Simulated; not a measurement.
# CaGaSnH: two-dimensional strain map

The calculation used DFT PBEsol, scalar-relativistic, plane waves, PAW. Cutoff 420 eV, Γ-centred 12×12×8 k-points, Gaussian smearing of 0.03 eV. No spin polarisation. Energies are free energies at this smearing, counted from the undisturbed cell; pressure is positive in compression.

The starting cell (as given, not relaxed at this level; it stands at -2.3 GPa, and it needn't be the usual structure):

```yaml
crystal:
  lattice:
    - [4.38520, 0.00000, 0.00000]
    - [-2.19260, 3.79769, 0.00000]
    - [0.00000, 0.00000, 4.96790]
  atoms:
    - { symbol: Ca, position: [0.33333, 0.66667, 0.00000] }
    - { symbol: Ga, position: [0.00000, 0.00000, 0.61640] }
    - { symbol: Sn, position: [0.66667, 0.33333, 0.44650] }
    - { symbol: H, position: [0.00000, 0.00000, 0.96400] }
```

The cell is strained by p along both x and y and by q along z, fractional coordinates fixed. Points are written (p, q).

Energy above the undisturbed cell in meV/atom (a dash: not computed):

```csv
p \ q,-0.050,-0.025,0.000,0.025,0.050
-0.050,34.7,23.2,?,22.5,?
-0.025,3.2,-3.9,-3.6,3.0,14.9
0.000,0.0,-3.5,0.0,9.5,?
0.025,19.4,18.9,25.0,36.8,53.5
0.050,56.5,?,66.8,80.5,98.7
```

Question: Fill in the withheld energies.

Answer: (-0.050, 0.000): 19.6; (-0.050, 0.050): 30.9; (0.000, 0.050): 24.0; (0.050, -0.025): 58.5.

Cost: 24 of the runs behind this (PBEsol single point; inputs of 4 atoms) took 22 to 40 s of wall time each (median 26 s), on one thread of Arm Neoverse V2. Launch command: `dft run input.yaml --threads 1 --pin off --max-ram 2560MiB --backend cpu --events-out ev --progress --plain --runs-dir out`. The hosts were shared, and the program was a development build.
